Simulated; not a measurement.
Input and command of a calculation (plane waves; scalar-relativistic PAW potentials unless the input names others):

```yaml
crystal:
  lattice:
    - [3.8679403878, 0.0, 0.0]
    - [0.0, 6.6994692723, 0.0]
    - [0.0, 0.0, 5.0895123898]
  atoms:
    - { symbol: Xx, position: [0.25, 0.6042043113, 0.2794252928] }
    - { symbol: Si, position: [0.75, 0.3957956887, 0.7205747072] }
    - { symbol: Si, position: [0.25, 0.8957956887, 0.7794252928] }
    - { symbol: Si, position: [0.75, 0.1042043113, 0.2205747072] }
    - { symbol: Ni, position: [0.25, 0.2926163783, 0.4735308861] }
    - { symbol: Ni, position: [0.75, 0.7073836217, 0.5264691139] }
    - { symbol: Ni, position: [0.25, 0.2073836217, 0.9735308861] }
    - { symbol: Ni, position: [0.75, 0.7926163783, 0.0264691139] }
    - { symbol: Ni, position: [0.25, 0.9350744813, 0.3262104956] }
    - { symbol: Ni, position: [0.75, 0.0649255187, 0.6737895044] }
    - { symbol: Ni, position: [0.25, 0.5649255187, 0.8262104956] }
    - { symbol: Ni, position: [0.75, 0.4350744813, 0.1737895044] }
basis:
  ecutwfc: 420
kpoints:
  mp_grid: { grid: [9, 5, 7] }
hamiltonian:
  xc: pbe
scf:
  occupations: { method: gaussian, width: 0.1 }
  max_iter: 100
output:
  forces: true
  eigenvalues: true
  stress: true
```

```bash
dft run input.yaml --threads 8 --pin off --max-ram 20480MiB --backend cpu --events-out ev --progress --plain --runs-dir out
```

Problem. What will the program do with this input?

Solution. The program refuses it, because of an unknown element (crystal.atoms[0].symbol: "Si" → "Xx"). With the sound run's settings it is accepted.

Abridged log:
```
Error: YAML parse error: error: line 7 column 17: `Xx` is not an element symbol (H … Og, case-exact)
 --> <input>:7:17
  |
5 |     - [0.0, 0.0, 5.0895123898]
6 |   atoms:
7 |     - { symbol: Xx, position: [0.25, 0.6042043113, 0.2794252928] }
  |                 ^ `Xx` is not an element symbol (H … Og, case-exact)
8 |     - { symbol: Si, position: [0.75, 0.3957956887, 0.7205747072] }
9 |     - { symbol: Si, position: [0.25, 0.8957956887, 0.7794252928] }
  |
```